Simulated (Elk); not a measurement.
Deep levels in Sn

```
CELL_PARAMETERS angstrom
-1.89465 1.89465 1.89465
1.89465 -1.89465 1.89465
1.89465 1.89465 -1.89465
ATOMIC_POSITIONS crystal
Sn 0.00000 0.00000 0.00000
```

The cell is the one relaxed in the Materials Project (mp-7162), not relaxed further here; entries there can be hypothetical.

Computed with DFT, PBE, all-electron APW+lo, Dirac cores, scalar-relativistic bands (Elk 11.2.3 with local patches).

Sampling and basis: a Γ-centred 12×12×12 k mesh, Fermi–Dirac smearing of 0.0544 eV, R·Kmax = 8 on the mean sphere radius, lmax = 10, no spin polarisation; no run of a second program bears this one out, and levels, gaps and moments can depend on Elk's basis and start.

Levels are Kohn–Sham eigenvalues in eV below the Fermi level. Cores are solved by the Dirac equation on point nuclei, without Breit or QED terms; the bands are scalar-relativistic. These are initial-state values: measured binding energies are usually larger (except deep s levels of the heaviest atoms), while splittings and shifts carry over better.

Sn (sphere radius 2.60 bohr, 48.04 e inside): 1s 28991.6, 2s 4372.0, 2p1/2 4083.4, 2p3/2 3852.8, 3s 840.30, 3p1/2 723.11, 3p3/2 680.99, 3d3/2 473.96, 3d5/2 465.26, 4s 129.52

(1) What are the spin–orbit splittings of the core shells of Sn?

Shifts from these values (positive: deeper below the Fermi level) under changes of the run:

```json
{"change": "functional PBEsol", "Sn 1s (eV)": "?", "Sn 4s (eV)": "?"}
{"change": "volume scaled by 1.03", "Sn 1s (eV)": "0.00", "Sn 4s (eV)": "-0.01"}
{"change": "volume scaled by 0.97", "Sn 1s (eV)": "+0.01", "Sn 4s (eV)": "+0.02"}
{"change": "volume scaled by 0.94", "Sn 1s (eV)": "+0.02", "Sn 4s (eV)": "+0.04"}
{"change": "volume scaled by 0.98", "Sn 1s (eV)": "+0.01", "Sn 4s (eV)": "+0.01"}
{"change": "volume scaled by 1.01", "Sn 1s (eV)": "0.00", "Sn 4s (eV)": "0.00"}
{"change": "volume scaled by 1.04", "Sn 1s (eV)": "0.00", "Sn 4s (eV)": "-0.01"}
{"change": "volume scaled by 0.96", "Sn 1s (eV)": "+0.01", "Sn 4s (eV)": "+0.03"}
{"change": "volume scaled by 0.99", "Sn 1s (eV)": "0.00", "Sn 4s (eV)": "+0.01"}
{"change": "volume scaled by 1.02", "Sn 1s (eV)": "0.00", "Sn 4s (eV)": "-0.01"}
{"change": "volume scaled by 1.06", "Sn 1s (eV)": "+0.01", "Sn 4s (eV)": "-0.01"}
```

(2) What belongs in the row "functional PBEsol", column "Sn 4s (eV)"?

(3) What belongs in the row "functional PBEsol", column "Sn 1s (eV)"?

Answers

(1) 2p 230.6 eV, 3p 42.1 eV, 3d 8.7 eV.

(2) -0.24.

(3) -15.29.

Cost: 12 timed runs behind this needed 19 to 43 s of wall time each (median 23 s), on one thread of Arm Neoverse N1 (where recorded). Launch command of the longest: `OMP_NUM_THREADS=1 elk`. Some hosts were shared, so the times are rough.
